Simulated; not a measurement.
A plane-wave DFT run (scalar-relativistic PAW potentials unless the input names others): input and command.

```yaml
crystal:
  lattice:
    - [4.0266320647, 0.0, 0.0]
    - [-2.0133160324, 3.4174223465, 0.0]
    - [0.0, 0.0, 36.7225669509]
  atoms:
    - { symbol: Se, position: [0.334673553, 0.6693471059, 0.4260957292] }
    - { symbol: In, position: [-0.0013402196, -0.0026804392, 0.461975625] }
    - { symbol: In, position: [-0.0013402196, -0.0026804392, 0.538024375] }
    - { symbol: Se, position: [0.334673553, 0.6693471059, 0.5739042708] }
  periodic: [true, true, false]
basis:
  ecutwfc: 420
kpoints:
  mp_grid: { grid: [12, 12, 1] }
hamiltonian:
  xc: pbe
  dispersion: d3bj
scf:
  occupations: { method: fixed }
  max_iter: 100
output:
  forces: true
  eigenvalues: true
  stress: true
```

```bash
dft run input.yaml --threads 2 --pin off --max-ram 5120MiB --backend cpu --events-out ev --progress --plain --runs-dir out
```

Abridged log:
```
Basis set: ecut = 420 eV, 9959 PW (Γ), exchange–correlation on 54×54×500 points (8 copies of the dense FFT grid, shifted against one another)
Bands: 35, of which v1, the nominal top of the filled ones, is band 29 counted from 1 (28 counted from 0)
Symmetry: 4 space group operations
k-points: 43 of 144 (time reversal used)
SCF iter   1: F=—  HF=-22136.803952 eV  |F-HF|=—  |Δ(HF+E_count)|=         —  Δρ=1.03e-3  dr2=1.22e-2  ethr=1.77e-3  ⟨swp⟩=6.7  Hψ=6156  notcnv=0  defer=172
SCF iter   2: F=—  HF=-22136.803437 eV  |F-HF|=—  |Δ(HF+E_count)|=   5.15e-4  Δρ=4.71e-4  dr2=5.70e-3  ethr=2.10e-5  ⟨swp⟩=4.7  Hψ=3751  notcnv=0  defer=172
SCF iter   3: F=—  HF=-22136.802587 eV  |F-HF|=—  |Δ(HF+E_count)|=   8.50e-4  Δρ=2.56e-4  dr2=4.69e-4  ethr=9.83e-6  ⟨swp⟩=3.7  Hψ=2072  notcnv=0  defer=172
SCF iter   4: F=—  HF=-22136.802735 eV  |F-HF|=—  |Δ(HF+E_count)|=   1.48e-4  Δρ=9.39e-5  dr2=4.11e-5  ethr=8.08e-7  ⟨swp⟩=2.8  Hψ=2541  notcnv=0  defer=172
SCF iter   5: F=—  HF=-22136.802791 eV  |F-HF|=—  |Δ(HF+E_count)|=   5.61e-5  Δρ=2.91e-5  dr2=3.94e-6  ethr=7.08e-8  ⟨swp⟩=3.1  Hψ=2982  notcnv=0  defer=172
SCF iter   6: F=—  HF=-22136.802799 eV  |F-HF|=—  |Δ(HF+E_count)|=   7.44e-6  Δρ=6.64e-6  dr2=2.01e-7  ethr=6.80e-9  ⟨swp⟩=3.3  Hψ=2814  notcnv=0  defer=172
SCF iter   7: F=-22136.802799 eV  HF=-22136.802799 eV  |F-HF|=5.75e-8  |Δ(HF+E_count)|=   4.08e-7  Δρ=1.62e-6  dr2=1.53e-8  ethr=1.72e-10  ⟨swp⟩=22.3  Hψ=10936  notcnv=0
SCF 1 converged in 7 iterations: F = -22136.802799 eV  dr2 = 1.53e-8
SCF converged after 7 iterations
Free energy (F): -22136.802799 eV
Harris-Foulkes:  -22136.802799 eV  (|F-HF|=5.75e-8)
Internal energy: -22136.802799 eV  (E = F + TS)
E sigma→0 (E₀):  -22136.802799 eV
Fermi energy:    -6.042601 eV
  E_disp       = -0.902445  (pairwise vdW)
--- Forces (eV/Å), atoms counted from 1 ---
  atom   1  Se     0.00000000    -0.00136791     0.00148798
  atom   2  In     0.00000000     0.00136784     0.00302062
  atom   3  In     0.00000000     0.00136784    -0.00302062
  atom   4  Se     0.00000000    -0.00136791    -0.00148798
--- 2D stress c σ (N/m, compression-positive) ---
        0.319451       0.000000       0.000000
        0.000000       1.085312       0.000000
        0.000000       0.000000       0.000000
  P = ½ c Tr σ = 0.7024 N/m
  ° read free of the cell's end (the report's vacuum.weakly_bound_levels)
```

One setting here is unusual or wrong in general: fixed occupations typed without regard to the gap (scf.occupations: {"method": "gaussian", "width": 0.02} → {"method": "fixed"}). For this cell it did little harm to the result: the run converged in 7 SCF iterations with an energy at zero smearing within 0.01 meV/atom of the reference's, largest force 0.003 eV/Å, gap on the mesh 1.79 eV. A reference run on usual settings, whose relaxation ended at this geometry, converged, and the end of its own relaxation has largest force 0.003 eV/Å, gap on the mesh 1.79 eV.

Time: 30 s on 2 threads of Intel(R) Xeon(R) Platinum 8259CL CPU @ 2.50GHz (Skylake/Cascade Lake), on a shared host, peak memory 0.97 GiB.